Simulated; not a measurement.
A run of the program is set up as follows.

The input input.yaml:

```yaml
crystal:
  lattice:
    - [2.3988000139, 1.3849478338, 4.4627087]
    - [-2.3988000139, 1.3849478338, 4.4627087]
    - [0.0, -2.7698956675, 4.4627087]
  atoms:
    - { symbol: Al, position: [0.69319815, 0.69319815, 0.69319815] }
    - { symbol: Al, position: [0.30680185, 0.30680185, 0.30680185] }
    - { symbol: Al, position: [0.5, 0.5, 0.5] }
    - { symbol: Al, position: [0.0, 0.0, 0.0] }
    - { symbol: O, position: [0.10797252, 0.39603771, 0.72036147] }
    - { symbol: O, position: [0.27963853, 0.89202748, 0.60396229] }
    - { symbol: O, position: [0.60396229, 0.27963853, 0.89202748] }
    - { symbol: O, position: [0.39603771, 0.72036147, 0.10797252] }
    - { symbol: O, position: [0.72036147, 0.10797252, 0.39603771] }
    - { symbol: O, position: [0.89202748, 0.60396229, 0.27963853] }
hamiltonian:
  xc: pbe
  pseudopotentials: { kind: nc }
kpoints:
  mp_grid: { grid: [7, 7, 7] }
scf:
  occupations: { method: fermi_dirac, width: 0.05 }
output:
  forces: true
  stress: true
  eigenvalues: true
relax:
  f_tol: 0.01
  max_steps: 40
  cell: { stress_tol: 0.05 }
```

Potentials or basis: NC.

Launch:

```bash
$ dft run input.yaml --threads 4 --pin off --max-ram 11264MiB --backend cpu --events-out ev --progress --plain --runs-dir out
```

Q: Estimate the space group after relaxing (to 0.05 Å).

A: R-3 (No. 148).

Q: Predict the relaxed cell.

A: a = 5.319 Å, b = 5.319 Å, c = 5.319 Å, α = 54.23°, β = 54.23°, γ = 54.23°.

Q: Estimate the band gap on the k mesh.

A: 5.69 eV, indirect (least direct gap 5.70 eV).

Final structure:
```
Al O
1.0
     2.42437    1.39971    4.52305
    -2.42437    1.39971    4.52305
     0.00000   -2.79943    4.52305
Al O
4 6
Direct
  0.69308 0.69308 0.69308
  0.30692 0.30692 0.30692
  0.50000 0.50000 0.50000
  0.00000 0.00000 0.00000
  0.10770 0.39623 0.72030
  0.27970 0.89230 0.60377
  0.60377 0.27970 0.89230
  0.39623 0.72030 0.10770
  0.72030 0.10770 0.39623
  0.89230 0.60377 0.27970
```

Caveat: odd divisions of the mesh miss points on the zone boundary, where band edges often lie, so the gap on the mesh can be too wide; the plane-wave basis is chosen anew once the cell has moved, so the energies of steps on either side of that aren't comparable. A k mesh can miss the band edges.

The PBE cell relaxation behind this (10 atoms in its input) took 97 s of wall time on 4 threads of Arm Neoverse V2, with a peak memory of 1.2 GiB. The host was shared, and the program was a development build.
